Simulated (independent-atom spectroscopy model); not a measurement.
**Simulated characterisation of CdPd₃O₄**

Density 8.694 g/cm³ (from a cell in the Crystallography Open Database); formula mass 496 g/mol; mass fractions Cd 22.7 %, Pd 64.4 %, O 12.9 %.

**X-ray fluorescence.** Calculated with the Sherman equation for a thick sample under monochromatic light: primary fluorescence only, ideal detector. Only a fixed set of main lines is modelled (Kα, Kβ; from Sc Lℓ, Lη, Lα, Lβ1-4,6,15, Lγ1-3; from Gd Mα and Mβ, which are rough), and Siegbahn partners within 80 eV are merged at their weighted mean. Lines under 1 keV or 0.3 % are left out.

Conditions: 59.54 keV photons, incidence 45°, take-off 45° from the surface.

```
energy (keV)  assignment  relative intensity  depth (μm)
      21.020      Pd Kα2                52.1          44
      21.177      Pd Kα1               100.0          45
      22.984      Cd Kα2                24.7          52
      23.174      Cd Kα1                47.1          53
      23.809    Pd Kβ1,3                33.6          56
      24.299      Pd Kβ2                 5.9          58
      26.083    Cd Kβ1,3                 5.1          21
      26.644      Cd Kβ2                0.95          22
```

The depth is the 1/e sampling depth of each line in this geometry.

**Photoelectron survey.** Simulated survey. Each area is atoms × Dirac-Hartree-Slater cross section × dipole angular factor (unpolarised light) × TPP-2M mean free path, with flat transmission and tabulated elemental binding energies, so there are no chemical shifts. The TPP-2M gap parameter is set to 0, which shortens the paths if the solid is an insulator. Listed are full shells bound by more than 14 eV, with kinetic energy above 150 eV and area above 1 % of the strongest (a doublet is listed only if both partners pass the cuts on binding and kinetic energy, and then whole if its stronger partner passes 1 %); Auger lines and the 2s levels of N, O and F are left out, and shallow levels are bands in real solids.

Conditions: photon energy 1253.6 eV, 54.7° between source and analyser.

```tsv
binding energy (eV)	assignment	relative intensity
50.9	Pd 4p3/2	13.7
55.7	Pd 4p1/2	7.0
63.9	Cd 4p	8.1
87.1	Pd 4s	6.3
109.8	Cd 4s	2.4
335.2	Pd 3d5/2	100.0
340.5	Pd 3d3/2	68.5
405.2	Cd 3d5/2	39.2
411.9	Cd 3d3/2	26.8
532.0	O 1s	33.8
532.3	Pd 3p3/2	57.4
559.9	Pd 3p1/2	27.5
618.4	Cd 3p3/2	19.2
652.6	Cd 3p1/2	9.0
671.6	Pd 3s	17.9
772.0	Cd 3s	5.6
```

**Photon attenuation.** Calculated by the mixture rule from the Elam, Ravel and Sieber tables (narrow beam).

```tsv
hν (keV)	μ/ρ (cm²/g)	half-value layer (mm)	photo (%)	coherent (%)	incoherent (%)
6.72	289.0	0.00276	98.9	1.1	0.0
10.6	85.79	0.00929	97.5	2.4	0.1
15	33.64	0.0237	95.4	4.3	0.3
28.6	34.95	0.0228	98.0	1.7	0.3
30	30.91	0.0258	97.8	1.8	0.4
59.54	4.959	0.161	93.6	3.9	2.5
80	2.243	0.355	89.4	5.2	5.4
140.5	0.5483	1.45	71.6	7.9	20.5
200	0.2670	2.99	52.8	8.4	38.8
300	0.1465	5.44	30.4	7.1	62.5
```

**Core-loss edges.** Simulated for a thin specimen: atoms × partial cross section (first Born approximation, Dirac-Hartree-Slater continuum), single scattering, no white lines or giant resonances. Listed are K, p, d and f edges from 35 to 3200 eV; where a pair is split by more than 0.35 of the window only the lower edge is given, and overlap of windows is ignored.

Conditions: 80 keV beam, collection semi-angle 50 mrad, window 100 eV.

```tsv
edge (eV)	assignment	relative intensity	cross section (b)
51	Pd N2,3	100.0	173000
64	Cd N2,3	19.5	101000
335	Pd M4,5	16.0	27800
405	Cd M4,5	4.6	23900
532	O K	2.5	3210
532	Pd M2,3	2.4	4230
618	Cd M2,3	0.62	3250
3173	Pd L3	0.048	82.4
```
